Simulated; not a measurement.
# ZrSeS (P3m1): a series of runs

Runs on ZrSeS. Level: PBEsol. Tasks: single point.

Program: an electronic-structure code. These are calculated values, not measurements. Logs are shortened: lines on timing, memory, paths and dates and some standing lists are left out, and cuts for length are marked.

### 1 The crystal as given

It takes space group P3m1 (No. 156, trigonal). The conventional cell has a = 3.750 Å, b = 3.750 Å, c = 6.235 Å, α = 90.00°, β = 90.00°, γ = 120.00°. Zr (site symmetry 3m) has 3 S at 2.57 Å and 3 Se at 2.70 Å as nearest neighbours. Se (site symmetry 3m) is surrounded by 3 Zr at 2.70 Å. Around S (site symmetry 3m) lie 3 Zr at 2.57 Å.

The cell comes from a database or a generator and needn't be the stable form of this composition.

### 2 Single point, PBEsol, 23.79 Å³/atom (volume scaled by 0.94)

The input, input.yaml:

```yaml
crystal:
  lattice:
    - [3.673471255, 0.0, 0.0]
    - [-1.8367356275, 3.1813194269, 0.0]
    - [0.0, 0.0, 6.1075439383]
  atoms:
    - { symbol: Zr, position: [0.0, 0.0, 0.01250955] }
    - { symbol: Se, position: [0.6666666667, 0.3333333333, 0.75337843] }
    - { symbol: S, position: [0.3333333333, 0.6666666667, 0.23411203] }
kpoints:
  mp_grid: { grid: [8, 8, 5] }
scf:
  occupations: { method: fermi_dirac, width: 0.05 }
hamiltonian:
  xc: pbesol
  pseudopotentials: { kind: all_electron, lapw: { basis_error: 0.001 } }
output:
  forces: true
  stress: true
  eigenvalues: true
```

Potentials or basis: all-electron LAPW, scalar-relativistic.

Run with:

```bash
$ dft run input.yaml --threads 2 --pin off --max-ram 8192MiB --backend cpu --events-out ev --progress --plain --runs-dir out
```

Standard output:

```text
Warning: RAYON_NUM_THREADS=2 ignored (pool sized by the plan → 2); use --threads N
LAPW: plane waves up to 7.986 Å⁻¹, error target 1.0e-3 eV per atom; small_component_spin mean_spin; S in spheres of 1.187 Å, 14 of its electrons in bands, Dirac shells []; Se in spheres of 1.318 Å, 24 of its electrons in bands, Dirac shells []; Zr in spheres of 1.329 Å, 30 of its electrons in bands, Dirac shells [] (how accurate: hamiltonian.pseudopotentials.lapw.basis_error, Limitations)
Engine: dft, aarch64-unknown-linux-gnu
Pseudopotentials: kind: all_electron
Pseudopotential: Zr, LAPW, valence charge 30, lapw/all_electron/scalar/gaussian/Zr, Koelling and Harmon's equation, gaussian nucleus
Pseudopotential: Se, LAPW, valence charge 24, lapw/all_electron/scalar/gaussian/Se, Koelling and Harmon's equation, gaussian nucleus
Pseudopotential: S, LAPW, valence charge 14, lapw/all_electron/scalar/gaussian/S, Koelling and Harmon's equation, gaussian nucleus
Functional definition: PBEsol
  exchange = pbesol_x
  correlation = pbesol_c
Crystal: 3 atoms, lattice volume = 71.376 Å³
Basis set: ecut = 242.97503572080527 eV, 627 PW (Γ), exchange–correlation at level 2
Bands: 41, of which v1, the nominal top of the filled ones, is band 34 counted from 1 (33 counted from 0)
Symmetry: 6 space group operations
Space group: P3m1 (ITA 156), of the structure as read, at distance tolerance 4.1e-5 Å
k-points: 40 of 320 (time reversal used)
Non-local potential: Zr, projectors of the file, none
Non-local potential: Se, projectors of the file, none
Non-local potential: S, projectors of the file, none
Initial density: superposition of atomic densities (chi_scale 0.1, normalization cell, long waves kept (reshape's long-wave potential 0.15 eV rms))
Initial wavefunctions: plane waves of lowest kinetic energy (no species holds an atomic orbital)
Functional: x = pbesol(κ = 0.804, μ = 0.12345679012345678), c = pbesol(β = 0.046)
iter 1 solved again at ethr=2.32e-3 eV; its pass at ethr=1.00e-1 eV (dr2=1.58e0 eV) is discarded
SCF iter   1: F=—  HF=-174803.199247 eV  |F-HF|=—  |Δ(HF+E_count)|=         —  Δρ=3.83e-2  dr2=1.58e0  ethr=2.32e-3  ⟨swp⟩=2.0  Hψ=10655  notcnv=0
preconditioner: auto → Resta (q_TF=auto, 2.706 Å⁻¹)  ε∞=4.1  [insulator: Δε(μ)=1.146 eV  Ē_g=9.914 eV  σ=0.050 eV  W_gap=1.00  n_scr=22 (ndim 8)  ℏωp=17.6 eV  f_vac=0.157  D(μ)=0.00/eV (n_scr^D=0)  ε∞_Penn≈4.1]
SCF iter   2: F=—  HF=-174802.684118 eV  |F-HF|=—  |Δ(HF+E_count)|=   5.15e-1  Δρ=1.64e-2  dr2=3.93e-1  ethr=2.32e-3  ⟨swp⟩=2.0  Hψ=5160  notcnv=0
SCF iter   3: F=—  HF=-174802.622979 eV  |F-HF|=—  |Δ(HF+E_count)|=   6.11e-2  Δρ=9.69e-3  dr2=1.05e-1  ethr=5.78e-4  ⟨swp⟩=2.3  Hψ=5199  notcnv=0
iter 4 solved again at ethr=1.07e-5 eV; its pass at ethr=1.55e-4 eV (dr2=7.28e-3 eV) is discarded
SCF iter   4: F=—  HF=-174802.606375 eV  |F-HF|=—  |Δ(HF+E_count)|=         —  Δρ=2.33e-3  dr2=7.27e-3  ethr=1.07e-5  ⟨swp⟩=2.0  Hψ=8526  notcnv=0
the basis was enlarged: its passes take 227.4 KiB over the memory plan, 2 of 2 planned eigensolver slots
SCF iter   5: F=—  HF=-174802.608284 eV  |F-HF|=—  |Δ(HF+E_count)|=   1.91e-3  Δρ=8.22e-4  dr2=1.05e-3  ethr=1.07e-5  ⟨swp⟩=2.0  Hψ=4927  notcnv=0
SCF iter   6: F=—  HF=-174802.608233 eV  |F-HF|=—  |Δ(HF+E_count)|=   5.09e-5  Δρ=3.90e-4  dr2=1.41e-4  ethr=1.54e-6  ⟨swp⟩=2.0  Hψ=4926  notcnv=0
SCF iter   7: F=—  HF=-174802.608395 eV  |F-HF|=—  |Δ(HF+E_count)|=   1.62e-4  Δρ=1.21e-4  dr2=2.01e-5  ethr=2.08e-7  ⟨swp⟩=3.0  Hψ=5101  notcnv=0
SCF iter   8: F=—  HF=-174802.608426 eV  |F-HF|=—  |Δ(HF+E_count)|=   3.02e-5  Δρ=3.53e-5  dr2=1.48e-6  ethr=2.95e-8  ⟨swp⟩=3.0  Hψ=5188  notcnv=0
SCF iter   9: F=—  HF=-174802.608428 eV  |F-HF|=—  |Δ(HF+E_count)|=   1.95e-6  Δρ=1.16e-5  dr2=1.49e-7  ethr=2.17e-9  ⟨swp⟩=3.0  Hψ=5168  notcnv=0
SCF iter  10: F=-174802.608428 eV  HF=-174802.608428 eV  |F-HF|=1.70e-8  |Δ(HF+E_count)|=   2.30e-7  Δρ=4.57e-6  dr2=2.59e-8  ethr=2.19e-10  ⟨swp⟩=3.0  Hψ=5171  notcnv=0
SCF 1 converged in 10 iterations: F = -174802.608428 eV  dr2 = 2.59e-8
SCF converged after 10 iterations
Free energy (F): -174802.608428 eV
Harris-Foulkes:  -174802.608428 eV  (|F-HF|=1.70e-8)
Internal energy: -174802.608329 eV  (E = F + TS)
E sigma→0 (E₀):  -174802.608378 eV
Entropy (-TS):   -0.000099 eV (-0.033 meV/atom)
Fermi energy:    9.423669 eV
--- Per-component energies (eV) ---
  E_band       = -7141.060891
  E_kinetic    = 179623.106768
  E_xc         = -6086.545186
  E_electrostatic = -348339.169911  (all electrons and nuclei)
  E_smearing   = -0.000099  (= −TS)
  E_closure    = 0.000000  (closes the sum)
  E_atoms      = -174782.214470  (free atoms, spherical and without spin; not in F)
  Σ components = -174802.608428   (vs F -174802.608428, Δ=0.00e0)
  Basis errors (estimates in eV, not in F): energy 3.6e-4 per atom: plane waves 3.2e-4 (1.8e-4 summed), levels above the bands 2.6e-68, relativity 3.4e-8, radial functions 4.0e-5, core shells 3.2e-10; eigenvalues (radial functions only) 1.2e-6; not estimated: angular momenta, meshes, grids; target (lapw.basis_error) 1.0e-3; muffin-tin radii S 1.187 Å, Se 1.318 Å, Zr 1.329 Å
--- Forces (eV/Å), atoms counted from 1 ---
  atom   1  Zr    -0.00000000     0.00000000     0.11200285
  atom   2  Se    -0.00000000     0.00000000    -0.64863250
  atom   3  S      0.00000000    -0.00000000     0.53663385
  max |Σ_I F_I| component: 4.20e-6 eV/Å
--- Stress (GPa, compression-positive) ---
        2.629637       0.000000       0.000000
        0.000000       2.629637      -0.000000
        0.000000      -0.000000       3.534586
  P = ⅓ Tr σ = 2.9313 GPa (29.313 kbar)
--- Band table (eV; the first three rows and the last of 40) ---
  k-point 0: bands = ["-389.4161", "-302.5454", "-302.5454", "-302.5424", "-197.4313", "-195.3437", "-159.9846", "-159.9846", "-159.9833", "-159.9638", "-159.9638", "-140.3974", "-140.3888", "-140.3888", "-137.0996", "-137.0996", "-137.0917", "-39.8658", "-37.5448", "-37.5448", "-37.5363", "-37.5363", "-37.5319", "-18.0031", "-17.8476", "-17.8476", "-4.0787", "-2.6335", "4.3392", "6.0294", "6.0294", "8.8934", "9.1580", "9.1580", "10.3489", "10.3489", "11.1057", "14.0062", "14.0062", "14.2408", "14.6961"]
  k-point 1: bands = ["-389.4161", "-302.5454", "-302.5454", "-302.5424", "-197.4313", "-195.3437", "-159.9846", "-159.9846", "-159.9833", "-159.9638", "-159.9638", "-140.3974", "-140.3888", "-140.3888", "-137.0996", "-137.0996", "-137.0917", "-39.8658", "-37.5448", "-37.5448", "-37.5363", "-37.5363", "-37.5319", "-18.0032", "-17.8475", "-17.8475", "-4.0166", "-2.7359", "4.6001", "6.0385", "6.0385", "8.2817", "9.1174", "9.1174", "10.3400", "10.3400", "11.3318", "14.1196", "14.1196", "14.4753", "15.0770"]
  k-point 2: bands = ["-389.4161", "-302.5454", "-302.5454", "-302.5424", "-197.4313", "-195.3437", "-159.9846", "-159.9846", "-159.9833", "-159.9638", "-159.9638", "-140.3974", "-140.3888", "-140.3888", "-137.0996", "-137.0996", "-137.0917", "-39.8658", "-37.5448", "-37.5448", "-37.5363", "-37.5363", "-37.5319", "-18.0035", "-17.8475", "-17.8475", "-3.8922", "-2.9230", "5.1785", "6.0537", "6.0537", "7.3157", "9.0536", "9.0536", "10.3253", "10.3253", "11.5162", "14.3138", "14.3138", "14.7862", "16.0701"]
  k-point 39: bands = ["-389.4161", "-302.5454", "-302.5454", "-302.5424", "-197.4313", "-195.3437", "-159.9846", "-159.9846", "-159.9833", "-159.9638", "-159.9638", "-140.3974", "-140.3888", "-140.3888", "-137.0996", "-137.0996", "-137.0917", "-39.8458", "-37.5443", "-37.5425", "-37.5364", "-37.5359", "-37.5313", "-18.0739", "-17.9962", "-17.9305", "-2.8532", "-2.6235", "4.9230", "5.3276", "5.9845", "6.7315", "6.9827", "7.3873", "10.8538", "11.7286", "11.9535", "13.9316", "14.9055", "16.3083", "17.1188"]
```

Run time: 20 s. Hardware: 2 threads of Arm Neoverse V2, shared host; peak memory 0.41 GiB.

Results:

* Free energy: -174802.6084 eV
* Pressure: 2.9 GPa
* Largest force: 0.649 eV/Å
* Band gap on the k mesh: 0.56 eV, indirect (least direct gap 1.19 eV)

Caveat: an odd mesh through Γ misses points on the zone boundary, where band edges often lie; this functional lacks dispersion, which binds the layers, so the pressure and a relaxed spacing across them are unreliable.

### 3 Single point, PBEsol, 24.30 Å³/atom (volume scaled by 0.96)

Edit input.yaml of step 2 so:

```diff
@@ -2,5 +2,5 @@
   lattice:
-    - [3.673471255, 0.0, 0.0]
-    - [-1.8367356275, 3.1813194269, 0.0]
-    - [0.0, 0.0, 6.1075439383]
+    - [3.6993416233, 0.0, 0.0]
+    - [-1.8496708116, 3.203723823, 0.0]
+    - [0.0, 0.0, 6.1505562282]
   atoms:
```

Potentials or basis: all-electron LAPW, scalar-relativistic.

Run with:

```bash
$ dft run input.yaml --threads 2 --pin off --max-ram 8192MiB --backend cpu --events-out ev --progress --plain --runs-dir out
```

It took 20 s on 2 threads of Arm Neoverse V2, shared host; peak memory 0.41 GiB.

It converged, with:

* Free energy: -174802.6267 eV
* Pressure: 1.0 GPa
* Largest force: 0.385 eV/Å
* Band gap on the k mesh: 0.59 eV, indirect (least direct gap 1.20 eV)

Caveat: an odd mesh through Γ misses points on the zone boundary, where band edges often lie; this functional lacks dispersion, which binds the layers, so the pressure and a relaxed spacing across them are unreliable.

### 4 Single point, PBEsol, 24.80 Å³/atom (volume scaled by 0.98)

Edit input.yaml of step 3 so:

```diff
@@ -2,5 +2,5 @@
   lattice:
-    - [3.6993416233, 0.0, 0.0]
-    - [-1.8496708116, 3.203723823, 0.0]
-    - [0.0, 0.0, 6.1505562282]
+    - [3.7248551304, 0.0, 0.0]
+    - [-1.8624275651, 3.2258191683, 0.0]
+    - [0.0, 0.0, 6.1929751978]
   atoms:
```

Run with:

```bash
$ dft run input.yaml --threads 2 --pin off --max-ram 8192MiB --backend cpu --events-out ev --progress --plain --runs-dir out
```

Wall time 20 s (2 threads of Arm Neoverse V2, shared host); peak memory 0.41 GiB.

It converged, with:

```yaml
Free_energy: -174802.6271 eV
Pressure: -0.8 GPa
Largest_force: 0.140 eV/Å
Band_gap_on_the_k_mesh: 0.62 eV, indirect (least direct gap 1.21 eV)
```

Caveat: an odd mesh through Γ misses points on the zone boundary, where band edges often lie; this functional lacks dispersion, which binds the layers, so the pressure and a relaxed spacing across them are unreliable.

### 5 Single point, PBEsol, 25.31 Å³/atom

Edit input.yaml of step 4 so:

```diff
@@ -2,5 +2,5 @@
   lattice:
-    - [3.7248551304, 0.0, 0.0]
-    - [-1.8624275651, 3.2258191683, 0.0]
-    - [0.0, 0.0, 6.1929751978]
+    - [3.7500238339, 0.0, 0.0]
+    - [-1.8750119169, 3.2476159049, 0.0]
+    - [0.0, 0.0, 6.2348208942]
   atoms:
```

Run with:

```bash
$ dft run input.yaml --threads 2 --pin off --max-ram 8192MiB --backend cpu --events-out ev --progress --plain --runs-dir out
```

Wall time 19 s (2 threads of Arm Neoverse V2, shared host); peak memory 0.41 GiB.

The run converged. Its results:

* Free energy: -174802.6115 eV
* Pressure: -2.4 GPa
* Largest force: 0.176 eV/Å
* Band gap on the k mesh: 0.65 eV, indirect (least direct gap 1.22 eV)

Caveat: an odd mesh through Γ misses points on the zone boundary, where band edges often lie; this functional lacks dispersion, which binds the layers, so the pressure and a relaxed spacing across them are unreliable.

### 6 Single point, PBEsol, 25.82 Å³/atom (volume scaled by 1.02)

Edit input.yaml of step 5 so:

```diff
@@ -2,5 +2,5 @@
   lattice:
-    - [3.7500238339, 0.0, 0.0]
-    - [-1.8750119169, 3.2476159049, 0.0]
-    - [0.0, 0.0, 6.2348208942]
+    - [3.7748591526, 0.0, 0.0]
+    - [-1.8874295762, 3.2691239218, 0.0]
+    - [0.0, 0.0, 6.2761123021]
   atoms:
```

Potentials or basis: all-electron LAPW, scalar-relativistic.

Run with:

```bash
$ dft run input.yaml --threads 2 --pin off --max-ram 8192MiB --backend cpu --events-out ev --progress --plain --runs-dir out
```

It took 19 s on 2 threads of Arm Neoverse V2, shared host; peak memory 0.41 GiB.

It converged, with:

```yaml
Free_energy: -174802.5815 eV
Pressure: -3.9 GPa
Largest_force: 0.380 eV/Å
Band_gap_on_the_k_mesh: 0.67 eV, indirect (least direct gap 1.22 eV)
```

Caveat: an odd mesh through Γ misses points on the zone boundary, where band edges often lie; this functional lacks dispersion, which binds the layers, so the pressure and a relaxed spacing across them are unreliable.

### 7 Single point, PBEsol, 26.32 Å³/atom (volume scaled by 1.04)

Edit input.yaml of step 6 so:

```diff
@@ -2,5 +2,5 @@
   lattice:
-    - [3.7748591526, 0.0, 0.0]
-    - [-1.8874295762, 3.2691239218, 0.0]
-    - [0.0, 0.0, 6.2761123021]
+    - [3.7993719119, 0.0, 0.0]
+    - [-1.8996859559, 3.290352594, 0.0]
+    - [0.0, 0.0, 6.3168674201]
   atoms:
```

Run with:

```bash
$ dft run input.yaml --threads 2 --pin off --max-ram 8192MiB --backend cpu --events-out ev --progress --plain --runs-dir out
```

Wall time 19 s (2 threads of Arm Neoverse V2, shared host); peak memory 0.4 GiB.

It converged, with:

```yaml
Free_energy: -174802.5385 eV
Pressure: -5.2 GPa
Largest_force: 0.571 eV/Å
Band_gap_on_the_k_mesh: 0.69 eV, indirect (least direct gap 1.23 eV)
```

Caveat: an odd mesh through Γ misses points on the zone boundary, where band edges often lie; this functional lacks dispersion, which binds the layers, so the pressure and a relaxed spacing across them are unreliable.

### 8 Single point, PBEsol, 26.83 Å³/atom (volume scaled by 1.06)

Edit input.yaml of step 7 so:

```diff
@@ -2,5 +2,5 @@
   lattice:
-    - [3.7993719119, 0.0, 0.0]
-    - [-1.8996859559, 3.290352594, 0.0]
-    - [0.0, 0.0, 6.3168674201]
+    - [3.8235723854, 0.0, 0.0]
+    - [-1.9117861927, 3.3113108189, 0.0]
+    - [0.0, 0.0, 6.3571033292]
   atoms:
```

Run with:

```bash
$ dft run input.yaml --threads 2 --pin off --max-ram 8192MiB --backend cpu --events-out ev --progress --plain --runs-dir out
```

It took 19 s on 2 threads of Arm Neoverse V2, shared host; peak memory 0.4 GiB.

The run converged. Its results:

```yaml
Free_energy: -174802.4838 eV
Pressure: -6.3 GPa
Largest_force: 0.748 eV/Å
Band_gap_on_the_k_mesh: 0.71 eV, indirect (least direct gap 1.23 eV)
```

Caveat: an odd mesh through Γ misses points on the zone boundary, where band edges often lie; this functional lacks dispersion, which binds the layers, so the pressure and a relaxed spacing across them are unreliable.

### 9 The reference run

An earlier run on the cell as given: functional PBEsol; potentials or basis all-electron LAPW, scalar-relativistic; cutoff 231 eV (chosen from the basis error); basis error allowed 0.001 eV/atom; k mesh 8 × 8 × 5; occupations fermi-dirac, width 0.05 eV; no spin polarisation.

* Pressure: -2.4 GPa
* Largest force: 0.176 eV/Å
* Band gap on the k mesh: 0.65 eV, indirect (least direct gap 1.22 eV)
* Loewdin charges: Zr +0.77; Se -0.29; S -0.35 e
